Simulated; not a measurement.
**YTl (Pm-3m), a sublattice moved along a line**

Level of theory: DFT PBEsol, scalar-relativistic, plane waves, PAW. Cutoff 420 eV, Γ-centred 12×12×12 k-points, Gaussian smearing of 0.15 eV. Spin–orbit coupling is left out, which can shift energies with elements as heavy as these. No spin polarisation. Energies are free energies at this smearing, counted from the undisturbed cell; pressure is positive in compression.

Zero of the scan (as given, not relaxed at this level; it stands at -0.7 GPa, and it needn't be the usual structure):

```
CELL_PARAMETERS angstrom
3.75100 0.00000 0.00000
0.00000 3.75100 0.00000
0.00000 0.00000 3.75100
ATOMIC_POSITIONS crystal
Y 0.50000 0.50000 0.50000
Tl 0.00000 0.00000 0.00000
```

Every Y atom is moved by x along the Cartesian unit vector (-0.577, -0.577, -0.577); the cell and all other atoms stay fixed. The cell is metallic on the mesh throughout.

```tsv
x (Å)	ΔE (meV/cell)	force along x on the moved atoms (eV/Å)	pressure (GPa)
-0.3000	113.2	0.84	0.5
-0.1500	26.1	0.36	-0.4
0.0000	0.0	0.00	-0.7
0.0375	1.6	-0.09	-0.7
0.0750	6.4	-0.17	-0.6
0.1125	14.5	-0.26	-0.6
0.1875	?	-0.46	?
0.2250	?	-0.57	0.0
0.2625	84.5	-0.70	0.2
```

By symmetry 0.3000 repeats -0.3000, -0.2250 repeats 0.2250, 0.1500 repeats -0.1500, -0.0750 repeats 0.0750 in energy, with the opposite slope along the path.

**Question.** Give the withheld values.

**Answer.** ΔE (meV/cell) at x (Å) = 0.1875: 41.4; pressure (GPa) at x (Å) = 0.1875: -0.3; ΔE (meV/cell) at x (Å) = 0.2250: 60.8.

Timing: 9 of the runs behind this (PBEsol single point; inputs of 2 atoms) needed 4.1 to 16 s of wall time each (median 15 s), on one thread of Arm Neoverse V1. Launch command: `dft run input.yaml --threads 1 --pin off --max-ram 2560MiB --backend cpu --events-out ev --progress --plain --runs-dir out`. The hosts were shared with other jobs. The program was a development build.
